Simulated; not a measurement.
## Sn: an alloy series on one sublattice

Sn, Fd-3m, a = 6.541 Å. The program: PBEsol, PAW, 420 eV, Γ-centred 10×10×8 mesh on 4 atoms, Gaussian smearing 0.10 eV; no spin polarisation. Ge replaces Sn on a share x of its sites in ordered cells of 4 atoms, relaxed within their symmetry; both ends keep this structure, and each row is the lowest of the orders tried at that x (1 to 2). The mixing energy is per mixed site over the two ends.

```tsv
x	mixing energy (meV/site)	V (Å³/atom)
0.000	0.0	34.977
0.250	?	?
0.500	30.0	28.646
0.750	42.7	25.708
1.000	0.0	22.855
```

Question: Fit the regular-solution form ΔH = Ω x(1 − x), and V = the straight line between the end volumes + b x(1 − x), to the other rows and predict the missing row.

Answer: With w = x(1 − x): x = 0.500, w = 0.2500, ΔH/w = 120, excess volume -0.270; x = 0.750, w = 0.1875, ΔH/w = 228, excess volume -0.178. Least squares through zero (Σ w·y / Σ w²) gives Ω = 158.8 meV and b = -1.032 Å³. ΔH/w isn't constant, so Ω is only an average. At face value a random solution would unmix below Ω/2k_B = 920 K. The orders tried at one x differ by up to 32 meV/site, and taking the lowest tends to put Ω under a random alloy's. At x = 0.250, w = 0.1875: ΔH = 29.8 meV/site and V = 31.753 Å³/atom (computed 31.772). The run gave 35.6 meV/site, so the fit is 5.8 meV/site too low, within the rms miss on the fitted rows (11.4 meV/site): the form describes this series only roughly.

The computed energies at x = 0.250 and 0.750 differ by 7.1 meV/site, though both cells hold the same order with the two species exchanged: a skew, which a form symmetric in x can't hold.

Cost: 6 runs of about 18 core-minutes in all, on Arm Neoverse V1 (shared hosts).